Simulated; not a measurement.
# GaBO3: the band gap up the ladder of functionals

An exercise on one series of results from a longer session: the logs are not shown, and one member is left open.

Program: an electronic-structure code. PAW datasets, plane waves. No spin polarisation and no zero-point or thermal motion.

## The cell

The cell was relaxed beforehand with r2SCAN.

It is trigonal, R-3c (No. 167); conventional cell a = 4.572 Å, c = 14.198 Å, 8.57 Å³ an atom. Around Ga lie 6 O at 1.99 Å; around B lie 3 O at 1.38 Å; around O lie 1 B at 1.38 Å and 2 Ga at 1.99 Å.

As a file:

```cif
data_structure
_symmetry_space_group_name_H-M 'R-3c:H'
_symmetry_Int_Tables_number 167
_cell_length_a 4.5721
_cell_length_b 4.5721
_cell_length_c 14.1977
_cell_angle_alpha 90.000
_cell_angle_beta 90.000
_cell_angle_gamma 120.000
_cell_volume 257.03
loop_
_atom_site_label
_atom_site_type_symbol
_atom_site_symmetry_multiplicity
_atom_site_Wyckoff_symbol
_atom_site_fract_x
_atom_site_fract_y
_atom_site_fract_z
_atom_site_occupancy
Ga1 Ga 6 b 0.00000 0.00000 0.50000 1
B1 B 6 a 0.33333 0.66667 0.41667 1
O1 O 18 e 0.63435 0.96768 0.41667 1
```

Set-up of the first run:

input.yaml reads:

```yaml
crystal:
  lattice:
    - [2.2860648075, 1.3198601319, 4.7325720645]
    - [-2.2860648075, 1.3198601319, 4.7325720645]
    - [0.0, -2.639720264, 4.7325720644]
  atoms:
    - { symbol: Ga, position: [0.0, 0.0, 0.0] }
    - { symbol: Ga, position: [0.5, 0.5, 0.5] }
    - { symbol: B, position: [0.25, 0.25, 0.25] }
    - { symbol: B, position: [0.75, 0.75, 0.75] }
    - { symbol: O, position: [0.5510169544, 0.25, 0.9489830456] }
    - { symbol: O, position: [0.9489830456, 0.5510169544, 0.25] }
    - { symbol: O, position: [0.25, 0.9489830456, 0.5510169544] }
    - { symbol: O, position: [0.4489830456, 0.75, 0.0510169544] }
    - { symbol: O, position: [0.0510169544, 0.4489830456, 0.75] }
    - { symbol: O, position: [0.75, 0.0510169544, 0.4489830456] }
kpoints:
  mp_grid: { grid: [6, 6, 6] }
  band_path:
    path:
      - [[0.0, 0.0, 0.0], [0.5, 0.5, 0.5], [0.7814807867187, 0.2185192132813, 0.5]]
      - [[0.5, -0.2185192132813, 0.2185192132813], [0.5, 7.865048252513e-17, 1.311988012996e-17], [0.0, 0.0, 0.0], [0.3592596066407, -0.3592596066407, -2.815311026398e-17]]
      - [[0.6407403933593, 7.745412877325e-17, 0.3592596066407], [0.5, 7.987703422175e-18, 0.5], [0.0, 0.0, 0.0]]
    npoints: 10
hamiltonian:
  xc: pbe
scf:
  occupations: { method: fermi_dirac, width: 0.02 }
  n_extra_bands: 6
output:
  forces: true
  stress: true
  eigenvalues: true
```

Run with:

```sh
$ dft run input.yaml --threads 2 --pin off --max-ram 20275MiB --backend cpu --events-out ev --progress --plain --runs-dir out
```

Among the steps run: PBE band path; r2SCAN at the same geometry; Single point with HSE06; Single point with PBE+SOC; PBE0 at the same geometry.

One table of the session follows, with a row left open; its other results are not shown here.

| level | gap (eV) |
| --- | --- |
| PBE | 4.29 |
| r2SCAN | 5.04 |
| HSE06 | 6.26 |
| PBE+SOC | 4.29 |
| PBE0 | ? |

Q: Estimate the row for PBE0 from the others.

As computed: gap (eV): 7.01. In the column «gap (eV)» it is the highest.

Meshes: PBE 6×6×6, r2SCAN 6×6×6, HSE06 4×4×4, PBE+SOC 6×6×6, PBE0 4×4×4

Against HSE06, PBE is short by 1.97 eV, at 69 % of it, and r2SCAN 80 %. PBE0 lies 0.75 eV above HSE06, which differs from it by screening the long-range exchange.

To keep in mind: Warnings in the runs' records: stress scf threshold loose, stress exchange threshold loose.

Time and hardware: 5 timed runs behind this (inputs of 10 atoms) took 4.3 to 48 s of wall time each (median 7.8 s), on 2 threads of AMD EPYC 7R13 (Zen 3), plus one NVIDIA H100 GPU for 3 of the runs. Of these: PBE band structure, 4.3 s on 2 threads; r2SCAN single point, 7.1 s on 2 threads; PBE0 single point, 36 s on one NVIDIA H100 GPU, with 2 threads; HSE06 single point, 48 s on one NVIDIA H100 GPU, with 2 threads. This isn't a like-for-like benchmark. The hosts were shared, and the program was a development build.
